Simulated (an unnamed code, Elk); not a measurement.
## Band table of Hf

```
Hf
1.0
     0.00000    2.22000    2.22000
     2.22000    0.00000    2.22000
     2.22000    2.22000    0.00000
Hf
1
Direct
  0.00000 0.00000 0.00000
```

The cell is COD entry 1534929, as deposited and not checked against the literature; nothing was relaxed.

Spin–orbit coupling is left out, though it moves levels of the heavy atoms by tenths of an eV or more.

The calculation used DFT, PBE, all-electron APW+lo, Dirac cores, scalar-relativistic bands in Elk 11.2.3 with local patches.

Settings: a Γ-centred 13×13×13 k mesh, Fermi–Dirac smearing of 0.0272 eV, R·Kmax = 8 on the mean sphere radius, lmax = 10, no spin polarisation; the unnamed code's LAPW agrees with Elk's plain run of this crystal in finding no gap (where the two part, Elk's levels and gaps are left out).

Path points, in fractions of the reciprocal vectors: Γ (0.000, 0.000, 0.000), X (0.500, 0.000, 0.500), U (0.625, 0.250, 0.625), K (0.375, 0.375, 0.750), L (0.500, 0.500, 0.500), W (0.500, 0.250, 0.750). Levels in eV from the Fermi level; bands 5 to 19, counted from the lowest band of the run. The gap is zero.

```
# k(1/Å) point b5 b6 b7 b8 b9 b10 b11 b12 b13 b14 b15 b16 b17 b18 b19
0.000 Γ -11.63 -11.61 -11.61 -11.61 -11.53 -11.53 -11.53 -7.27 1.42 1.42 1.42 4.33 4.33 11.38 15.72
0.067 - -11.63 -11.61 -11.61 -11.61 -11.53 -11.53 -11.53 -7.24 1.39 1.44 1.44 4.29 4.34 11.45 15.63
0.135 - -11.63 -11.61 -11.61 -11.61 -11.53 -11.53 -11.53 -7.16 1.29 1.49 1.49 4.17 4.37 11.63 15.43
0.202 - -11.63 -11.61 -11.61 -11.61 -11.54 -11.54 -11.54 -7.02 1.14 1.57 1.57 3.96 4.42 11.94 15.20
0.270 - -11.63 -11.61 -11.60 -11.60 -11.54 -11.54 -11.54 -6.84 0.94 1.68 1.68 3.70 4.49 12.35 15.02
0.337 - -11.62 -11.61 -11.60 -11.60 -11.54 -11.54 -11.54 -6.61 0.70 1.83 1.83 3.38 4.58 12.85 14.90
0.404 - -11.62 -11.61 -11.60 -11.60 -11.55 -11.54 -11.54 -6.33 0.45 2.00 2.00 3.03 4.69 13.44 14.86
0.472 - -11.61 -11.61 -11.60 -11.60 -11.55 -11.55 -11.55 -6.01 0.18 2.21 2.21 2.67 4.81 14.10 14.90
0.539 - -11.61 -11.60 -11.60 -11.60 -11.56 -11.55 -11.55 -5.66 -0.10 2.30 2.45 2.45 4.94 14.82 15.01
0.606 - -11.60 -11.60 -11.59 -11.59 -11.56 -11.56 -11.56 -5.29 -0.37 1.95 2.72 2.72 5.09 15.19 15.59
0.674 - -11.60 -11.60 -11.59 -11.59 -11.57 -11.56 -11.56 -4.91 -0.63 1.63 3.03 3.03 5.25 15.43 16.32
0.741 - -11.60 -11.59 -11.59 -11.59 -11.57 -11.56 -11.56 -4.54 -0.89 1.37 3.36 3.36 5.41 15.73 15.92
0.809 - -11.60 -11.58 -11.58 -11.58 -11.58 -11.57 -11.57 -4.19 -1.12 1.19 3.72 3.72 5.58 15.37 15.37
0.876 - -11.59 -11.58 -11.58 -11.58 -11.58 -11.57 -11.57 -3.88 -1.34 1.10 4.11 4.11 5.75 14.72 14.72
0.943 - -11.59 -11.59 -11.58 -11.58 -11.57 -11.57 -11.57 -3.64 -1.53 1.12 4.52 4.52 5.91 14.01 14.01
1.011 - -11.59 -11.59 -11.58 -11.58 -11.57 -11.57 -11.56 -3.47 -1.71 1.26 4.96 4.96 6.07 13.29 13.29
1.078 - -11.60 -11.59 -11.58 -11.58 -11.57 -11.57 -11.56 -3.37 -1.86 1.49 5.41 5.41 6.21 12.56 12.56
1.146 - -11.60 -11.58 -11.58 -11.58 -11.57 -11.57 -11.55 -3.33 -1.98 1.79 5.88 5.88 6.34 11.87 11.87
1.213 - -11.60 -11.59 -11.59 -11.58 -11.57 -11.57 -11.55 -3.32 -2.08 2.10 6.34 6.34 6.44 11.23 11.23
1.280 - -11.61 -11.59 -11.59 -11.58 -11.57 -11.57 -11.55 -3.33 -2.15 2.39 6.52 6.77 6.77 10.67 10.67
1.348 - -11.61 -11.59 -11.59 -11.58 -11.57 -11.57 -11.55 -3.34 -2.19 2.58 6.56 7.10 7.10 10.25 10.25
1.415 X -11.61 -11.59 -11.59 -11.58 -11.57 -11.57 -11.55 -3.34 -2.20 2.65 6.58 7.23 7.23 10.09 10.09
1.478 - -11.61 -11.59 -11.59 -11.58 -11.57 -11.57 -11.55 -3.32 -2.19 2.60 6.49 7.21 7.30 9.89 10.21
1.540 - -11.61 -11.59 -11.59 -11.58 -11.57 -11.57 -11.55 -3.26 -2.14 2.47 6.25 7.16 7.50 9.45 10.53
1.603 - -11.61 -11.59 -11.59 -11.58 -11.57 -11.57 -11.55 -3.16 -2.07 2.26 5.93 7.07 7.80 8.94 10.99
1.665 - -11.61 -11.59 -11.59 -11.58 -11.57 -11.57 -11.55 -3.03 -1.97 2.01 5.56 6.94 8.19 8.43 11.54
1.728 - -11.60 -11.60 -11.58 -11.58 -11.57 -11.56 -11.55 -2.87 -1.84 1.73 5.18 6.79 7.95 8.65 12.16
1.790 - -11.60 -11.60 -11.58 -11.58 -11.58 -11.56 -11.55 -2.69 -1.71 1.45 4.81 6.60 7.51 9.14 12.83
1.853 - -11.60 -11.60 -11.58 -11.58 -11.58 -11.56 -11.55 -2.49 -1.58 1.17 4.45 6.39 7.14 9.67 12.89
1.915 U -11.61 -11.60 -11.58 -11.58 -11.58 -11.56 -11.55 -2.28 -1.46 0.90 4.11 6.16 6.85 10.22 12.81
1.982 - -11.61 -11.60 -11.58 -11.58 -11.58 -11.56 -11.55 -2.20 -1.42 0.79 3.94 6.12 6.88 10.35 12.73
2.049 - -11.61 -11.60 -11.59 -11.58 -11.58 -11.56 -11.55 -2.08 -1.36 0.63 3.68 6.12 7.08 10.35 12.63
2.115 - -11.61 -11.60 -11.59 -11.58 -11.58 -11.56 -11.55 -1.95 -1.29 0.42 3.41 6.13 7.40 10.22 12.57
2.182 - -11.61 -11.60 -11.59 -11.58 -11.57 -11.56 -11.55 -1.80 -1.22 0.20 3.18 6.14 7.79 9.97 12.55
2.249 - -11.61 -11.60 -11.59 -11.58 -11.57 -11.56 -11.55 -1.67 -1.14 -0.01 3.01 6.14 8.20 9.64 12.56
2.315 - -11.61 -11.60 -11.59 -11.58 -11.57 -11.56 -11.55 -1.59 -1.08 -0.14 2.92 6.15 8.55 9.33 12.57
2.382 - -11.61 -11.60 -11.59 -11.58 -11.57 -11.56 -11.55 -1.59 -1.08 -0.14 2.92 6.15 8.55 9.33 12.57
2.449 - -11.61 -11.60 -11.59 -11.58 -11.57 -11.56 -11.55 -1.67 -1.14 -0.01 3.01 6.14 8.20 9.64 12.56
2.515 - -11.61 -11.60 -11.59 -11.58 -11.57 -11.56 -11.55 -1.80 -1.22 0.20 3.18 6.14 7.79 9.97 12.55
2.582 - -11.61 -11.60 -11.59 -11.58 -11.58 -11.56 -11.55 -1.95 -1.29 0.42 3.41 6.13 7.40 10.22 12.57
2.649 - -11.61 -11.60 -11.59 -11.58 -11.58 -11.56 -11.55 -2.08 -1.36 0.63 3.68 6.12 7.08 10.35 12.63
2.715 - -11.61 -11.60 -11.58 -11.58 -11.58 -11.56 -11.55 -2.20 -1.42 0.79 3.94 6.12 6.88 10.35 12.73
2.782 K -11.61 -11.60 -11.58 -11.58 -11.58 -11.56 -11.55 -2.28 -1.46 0.90 4.11 6.16 6.85 10.22 12.81
2.850 - -11.61 -11.60 -11.59 -11.58 -11.58 -11.56 -11.55 -2.04 -1.37 0.63 3.78 5.89 6.67 10.86 12.63
2.918 - -11.61 -11.60 -11.59 -11.58 -11.58 -11.56 -11.55 -1.82 -1.33 0.38 3.49 5.60 6.63 11.51 12.37
2.987 - -11.61 -11.59 -11.59 -11.58 -11.57 -11.55 -11.55 -1.71 -1.25 0.16 3.23 5.29 6.74 12.04 12.17
3.055 - -11.62 -11.59 -11.59 -11.58 -11.57 -11.55 -11.55 -1.80 -1.05 -0.02 3.01 4.98 6.98 11.69 12.84
3.123 - -11.62 -11.60 -11.59 -11.59 -11.57 -11.55 -11.55 -2.04 -0.77 -0.16 2.84 4.67 7.28 11.36 13.51
3.191 - -11.62 -11.60 -11.59 -11.58 -11.57 -11.55 -11.55 -2.36 -0.47 -0.27 2.71 4.36 7.53 11.16 14.19
3.260 - -11.62 -11.60 -11.59 -11.58 -11.57 -11.56 -11.55 -2.74 -0.34 -0.15 2.63 4.05 7.59 11.21 14.84
3.328 - -11.61 -11.59 -11.59 -11.58 -11.57 -11.56 -11.55 -3.14 -0.37 0.17 2.59 3.75 7.40 11.54 14.76
3.396 - -11.61 -11.60 -11.59 -11.57 -11.57 -11.56 -11.55 -3.57 -0.36 0.48 2.58 3.46 7.02 12.03 14.77
3.464 - -11.61 -11.60 -11.59 -11.58 -11.57 -11.57 -11.54 -4.00 -0.31 0.78 2.62 3.18 6.57 12.46 15.12
3.533 - -11.61 -11.60 -11.58 -11.58 -11.57 -11.57 -11.54 -4.43 -0.23 1.07 2.70 2.91 6.08 12.73 15.85
3.601 - -11.61 -11.61 -11.58 -11.58 -11.58 -11.56 -11.54 -4.85 -0.12 1.32 2.67 2.81 5.62 12.88 15.61
3.669 - -11.61 -11.61 -11.59 -11.59 -11.57 -11.56 -11.54 -5.26 0.03 1.52 2.44 2.95 5.21 13.01 15.05
3.737 - -11.61 -11.61 -11.59 -11.59 -11.57 -11.55 -11.54 -5.64 0.20 1.67 2.23 3.12 4.87 13.17 14.48
3.805 - -11.62 -11.61 -11.60 -11.59 -11.56 -11.55 -11.54 -5.99 0.39 1.75 2.05 3.31 4.61 13.38 13.91
3.874 - -11.62 -11.61 -11.60 -11.60 -11.55 -11.54 -11.54 -6.31 0.59 1.76 1.88 3.51 4.45 13.35 13.65
3.942 - -11.62 -11.61 -11.60 -11.60 -11.55 -11.54 -11.54 -6.59 0.80 1.72 1.74 3.71 4.36 12.82 13.98
4.010 - -11.63 -11.61 -11.60 -11.60 -11.54 -11.54 -11.53 -6.83 0.99 1.63 1.64 3.91 4.32 12.34 14.37
4.078 - -11.63 -11.61 -11.61 -11.61 -11.54 -11.54 -11.53 -7.02 1.17 1.54 1.56 4.08 4.32 11.94 14.80
4.147 - -11.63 -11.61 -11.61 -11.61 -11.54 -11.53 -11.53 -7.16 1.30 1.47 1.49 4.22 4.32 11.64 15.23
4.215 - -11.63 -11.61 -11.61 -11.61 -11.53 -11.53 -11.53 -7.24 1.39 1.44 1.44 4.30 4.33 11.45 15.58
4.283 Γ -11.63 -11.61 -11.61 -11.61 -11.53 -11.53 -11.53 -7.27 1.42 1.42 1.42 4.33 4.33 11.38 15.72
4.348 - -11.63 -11.61 -11.61 -11.61 -11.53 -11.53 -11.53 -7.24 1.40 1.43 1.43 4.32 4.32 11.44 15.58
4.412 - -11.63 -11.61 -11.61 -11.61 -11.53 -11.53 -11.53 -7.17 1.32 1.47 1.47 4.28 4.28 11.61 15.21
4.477 - -11.63 -11.61 -11.61 -11.61 -11.54 -11.54 -11.53 -7.05 1.20 1.53 1.53 4.22 4.22 11.88 14.75
4.541 - -11.63 -11.61 -11.60 -11.60 -11.54 -11.54 -11.53 -6.88 1.05 1.60 1.60 4.14 4.14 12.22 14.28
4.606 - -11.63 -11.61 -11.60 -11.60 -11.54 -11.54 -11.53 -6.67 0.87 1.68 1.68 4.07 4.07 12.56 13.90
4.670 - -11.62 -11.61 -11.60 -11.60 -11.55 -11.55 -11.53 -6.42 0.69 1.76 1.76 4.03 4.03 12.66 13.84
4.735 - -11.62 -11.61 -11.60 -11.60 -11.55 -11.55 -11.53 -6.14 0.51 1.81 1.81 4.03 4.03 12.41 14.19
4.799 - -11.62 -11.60 -11.59 -11.59 -11.56 -11.56 -11.53 -5.83 0.34 1.83 1.83 4.10 4.10 12.04 14.69
4.864 - -11.62 -11.60 -11.59 -11.59 -11.56 -11.56 -11.53 -5.51 0.20 1.81 1.81 4.23 4.23 11.66 15.14
4.928 - -11.63 -11.59 -11.59 -11.59 -11.57 -11.57 -11.53 -5.19 0.09 1.76 1.76 4.42 4.42 11.31 15.34
4.993 - -11.63 -11.59 -11.59 -11.59 -11.57 -11.57 -11.53 -4.87 0.02 1.69 1.69 4.67 4.67 10.99 15.11
5.057 - -11.63 -11.59 -11.59 -11.58 -11.57 -11.57 -11.53 -4.58 0.00 1.60 1.60 4.96 4.96 10.70 14.55
5.122 - -11.63 -11.60 -11.60 -11.58 -11.57 -11.57 -11.53 -4.32 0.04 1.51 1.51 5.27 5.27 10.45 13.85
5.186 - -11.63 -11.60 -11.60 -11.57 -11.56 -11.56 -11.53 -4.11 0.12 1.42 1.42 5.58 5.58 10.25 13.12
5.251 - -11.63 -11.60 -11.60 -11.57 -11.56 -11.56 -11.53 -3.94 0.25 1.34 1.34 5.89 5.89 10.08 12.45
5.315 - -11.63 -11.61 -11.61 -11.56 -11.56 -11.56 -11.53 -3.82 0.40 1.28 1.28 6.16 6.16 9.96 11.86
5.380 - -11.64 -11.61 -11.61 -11.56 -11.56 -11.56 -11.53 -3.75 0.53 1.23 1.23 6.37 6.37 9.88 11.41
5.444 - -11.64 -11.61 -11.61 -11.56 -11.56 -11.56 -11.53 -3.70 0.63 1.20 1.20 6.51 6.51 9.84 11.11
5.509 L -11.64 -11.61 -11.61 -11.56 -11.56 -11.56 -11.53 -3.69 0.66 1.19 1.19 6.56 6.56 9.83 11.01
5.575 - -11.64 -11.61 -11.61 -11.56 -11.56 -11.56 -11.53 -3.66 0.61 1.19 1.21 6.55 6.59 9.80 11.09
5.642 - -11.63 -11.61 -11.61 -11.56 -11.56 -11.56 -11.53 -3.58 0.46 1.17 1.29 6.52 6.69 9.69 11.31
5.709 - -11.63 -11.61 -11.61 -11.56 -11.56 -11.56 -11.53 -3.44 0.25 1.10 1.40 6.46 6.84 9.54 11.67
5.775 - -11.63 -11.61 -11.61 -11.56 -11.56 -11.55 -11.54 -3.25 0.01 1.00 1.57 6.38 7.06 9.35 12.13
5.842 - -11.62 -11.61 -11.61 -11.56 -11.56 -11.55 -11.54 -3.02 -0.24 0.86 1.78 6.27 7.31 9.16 12.69
5.909 - -11.62 -11.61 -11.60 -11.56 -11.56 -11.55 -11.55 -2.75 -0.50 0.69 2.02 6.13 7.60 8.99 13.29
5.976 - -11.61 -11.61 -11.60 -11.57 -11.56 -11.55 -11.55 -2.46 -0.75 0.51 2.28 5.98 7.92 8.84 13.90
6.042 - -11.61 -11.61 -11.60 -11.57 -11.56 -11.56 -11.55 -2.14 -0.98 0.33 2.55 5.85 8.24 8.73 14.41
6.109 - -11.61 -11.61 -11.60 -11.57 -11.56 -11.56 -11.55 -1.81 -1.20 0.16 2.77 5.79 8.57 8.66 14.33
6.176 - -11.61 -11.60 -11.59 -11.57 -11.57 -11.56 -11.55 -1.47 -1.39 0.00 2.90 5.85 8.62 8.89 13.59
6.242 - -11.61 -11.60 -11.59 -11.58 -11.57 -11.56 -11.55 -1.54 -1.15 -0.13 2.92 6.07 8.62 9.19 12.78
6.309 - -11.61 -11.60 -11.58 -11.58 -11.57 -11.57 -11.55 -1.67 -0.86 -0.24 2.84 6.42 8.67 9.45 11.94
6.376 - -11.60 -11.60 -11.59 -11.58 -11.57 -11.57 -11.55 -1.76 -0.61 -0.32 2.72 6.81 8.80 9.66 11.11
6.442 - -11.60 -11.60 -11.59 -11.58 -11.57 -11.57 -11.55 -1.82 -0.44 -0.37 2.61 7.13 9.09 9.79 10.34
6.509 W -11.60 -11.60 -11.59 -11.57 -11.57 -11.57 -11.54 -1.83 -0.38 -0.38 2.57 7.25 9.42 9.84 9.84
6.574 - -11.60 -11.60 -11.59 -11.58 -11.57 -11.57 -11.55 -1.88 -0.68 -0.07 2.65 7.25 9.42 9.65 9.97
6.638 - -11.60 -11.59 -11.59 -11.58 -11.57 -11.57 -11.55 -2.01 -0.95 0.26 2.89 7.24 9.42 9.43 10.07
6.702 - -11.60 -11.59 -11.59 -11.58 -11.57 -11.57 -11.55 -2.20 -1.21 0.60 3.25 7.24 9.17 9.42 10.13
6.767 - -11.60 -11.59 -11.59 -11.58 -11.57 -11.57 -11.55 -2.41 -1.43 0.94 3.71 7.24 8.88 9.42 10.16
6.831 - -11.60 -11.59 -11.59 -11.58 -11.57 -11.57 -11.55 -2.63 -1.63 1.29 4.22 7.24 8.57 9.44 10.17
6.895 - -11.60 -11.59 -11.59 -11.58 -11.57 -11.57 -11.55 -2.83 -1.80 1.63 4.76 7.24 8.25 9.47 10.16
6.959 - -11.61 -11.59 -11.59 -11.58 -11.57 -11.57 -11.55 -3.00 -1.95 1.94 5.30 7.23 7.94 9.53 10.14
7.024 - -11.61 -11.59 -11.59 -11.58 -11.57 -11.57 -11.55 -3.15 -2.06 2.23 5.80 7.23 7.66 9.64 10.13
7.088 - -11.61 -11.59 -11.59 -11.58 -11.57 -11.57 -11.55 -3.25 -2.14 2.45 6.21 7.23 7.43 9.79 10.11
7.152 - -11.61 -11.59 -11.59 -11.58 -11.57 -11.57 -11.55 -3.32 -2.19 2.60 6.48 7.23 7.28 9.99 10.10
7.217 X -11.61 -11.59 -11.59 -11.58 -11.57 -11.57 -11.55 -3.34 -2.20 2.65 6.58 7.23 7.23 10.09 10.09
```

Wall times: unnamed code, 25 s, on one thread of Arm Neoverse V1 (where recorded). The unnamed code was a development build.
